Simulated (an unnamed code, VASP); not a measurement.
## BAs in VASP and in the unnamed code

```
B As
1.0
     2.39192   -2.39192    0.00000
     2.39192    0.00000   -2.39192
     4.78383    4.78383    4.78383
B As
3 3
Cartesian
  2.3919 -2.3919 0.0000
  4.7838 2.3919 2.3919
  4.7838 0.0000 0.0000
  3.5879 -1.1960 -1.1960
  8.3717 1.1960 1.1960
  3.5879 1.1960 1.1960
```

Alike in both runs: task single point; functional r2SCAN; k mesh 9 × 9 × 4; occupations gaussian, width 0.05 eV; no spin polarisation.

|  | VASP | unnamed code |
| --- | --- | --- |
| version | VASP 6.6.1 | unnamed code |
| potentials or method | VASP PAW PBE potentials, release 64 (B, As) | scalar-relativistic, plane waves, PAW |
| plane-wave cutoff (eV) | 520 | 500 |
| valence electrons in the cell | 24 | 54 |

```tsv
	VASP	unnamed code	unnamed code less VASP
gap on the k mesh at the Fermi level (eV)	1.48	1.48	+0.001
least direct gap on the mesh (eV)	2.97	2.97	+0.002
pressure (GPa)	0.2	0.0	-0.24
```

The two sets of potentials don't hold the same shells in valence.

Caveats: the PAW data sets were made with another functional, which shifts forces and pressure a little (VASP); an odd mesh through Γ misses points on the zone boundary, where band edges often lie.

Cost of the runs:

- unnamed code: 9.7 s of wall time on 2 threads of an Arm Neoverse V2, started by `dft run input.yaml --threads 2 --pin off --max-ram 5120MiB --backend cpu --events-out ev --progress --plain --runs-dir out`.

Each time is that of a single run on a host shared with other jobs, which can slow it. A run may also have computed things that aren't shown. The unnamed code was a development build.
